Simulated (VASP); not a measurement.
TbSe under changes of volume

One of the cells (24.125 Å³/atom); the others are scaled copies at fixed shape and fractional positions:

```xyz
2
Lattice="0.0000 2.8895 2.8895 2.8895 0.0000 2.8895 2.8895 2.8895 0.0000" Properties=species:S:1:pos:R:3 pbc="T T T"
Tb    0.0000    0.0000    0.0000
Se    2.8895    2.8895    2.8895
```

- Program: VASP 6.6.1
- Functional: PBE
- Potentials or basis: VASP PAW PBE potentials, release 64 (Tb, Se)
- Cutoff: 520 eV
- k mesh: 8 × 8 × 8
- Occupations: fermi-dirac, width 0.05 eV
- Spin: collinear spin, ferromagnetic start
- Starting moments: [6.0, 0.0] μB

| volume (Å³/atom) | energy over the lowest point (meV/atom) | pressure (GPa) | moment (μB per cell) |
| --- | --- | --- | --- |
| 22.233 | ? | ? | ? |
| 22.706 | 57.01 | 8.1 | 5.61 |
| 23.179 | 35.93 | 6.2 | 5.60 |
| 24.125 | 9.26 | 2.9 | 5.59 |
| 24.598 | 2.67 | 1.5 | 5.58 |
| 25.071 | 0.00 | 0.3 | 5.57 |

Problem. What does the run at 22.233 Å³/atom give?

Solution. Energy over the lowest point 84.05 meV/atom; pressure 10.2 GPa; moment 5.62 μB per cell.

Worked out: A Birch-Murnaghan fit of order 3 (a polynomial in V^(-2/3)) to the other rows has its minimum at 25.19 Å³/atom, just outside them, with B0 = V·E''(V) = 62 GPa and B' = 4.4. It gives 84.02 meV/atom at 22.233 Å³/atom, against the run's 84.05, and -dE/dV = 10.2 GPa, against 10.2. A straight line through the other rows of the moment, of slope -0.016 μB per Å³/atom, extrapolates to 5.62 μB, against the run's 5.62.

Energies are extrapolated to zero smearing.

Caveats: the magnetic or orbital state may not be the lowest; without U or exact exchange the f levels are misplaced, which can close gaps and shift moments and volumes.

Cost: 6 timed runs behind this (PBE equation of state; inputs of 2 atoms) took 2.2 to 3.3 min of wall time each (median 2.5 min), on one MPI rank of Intel Xeon Platinum 8488C (Sapphire Rapids). Launch command: `mpirun -np 1 vasp_std > vasp.out`. The hosts were shared with other jobs, which can slow a run.
